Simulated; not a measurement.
## RbCl: all-electron results

```
Rb Cl
1.0
     3.74200    0.00000    0.00000
     0.00000    3.74200    0.00000
     0.00000    0.00000    3.74200
Rb Cl
1 1
Direct
  0.00000 0.00000 0.00000
  0.50000 0.50000 0.50000
```

Atoms are numbered in the order listed.

The cell is COD entry 1011313, as deposited and not checked against the literature; nothing was relaxed.

Levels of theory: DFT, LDA, all-electron LAPW, scalar-relativistic; DFT, LDA, PAW with the program's default frozen-core files, scalar-relativistic.

For LAPW: a Γ-centred 7×7×7 k mesh, Fermi–Dirac smearing of 0.02 eV, basis error target 0.25 meV/atom, no spin polarisation. PAW takes a cutoff of 420 eV at this cell (files made with PBE, cores remade for this functional). The runs share mesh, smearing and spin set-up. Values come from LAPW unless marked.

```yaml
Pressure_at_this_cell: 1.01 GPa
Band_gap: 5.30 eV, indirect from M (0.5, 0.5, 0) to Γ
Smallest_direct_gap_on_the_path: 5.36 eV
Löwdin_charges_with_0.08_e_of_the_cell_spilling_out_of_the_atomic_basis_so_their_sizes_and_signs_hang_on_that_basis: Rb1 0.76, Cl2 -0.68 e
Bader_charges_from_the_PAW_run: Rb1 +0.80, Cl2 -0.80 e
Volume_per_atom: 26.20 Å³
```

Cost: of two timed runs behind this (inputs of 2 atoms), the shorter took 9.6 s of wall time and the longer 12 s, on one thread of Intel Xeon Platinum 8375C (Ice Lake). Launch command: `dft run input.yaml --threads 1 --pin off --max-ram 3072MiB --backend cpu --events-out ev --progress --plain --runs-dir out`. The hosts were shared, so the times are rough. The program was a development build.
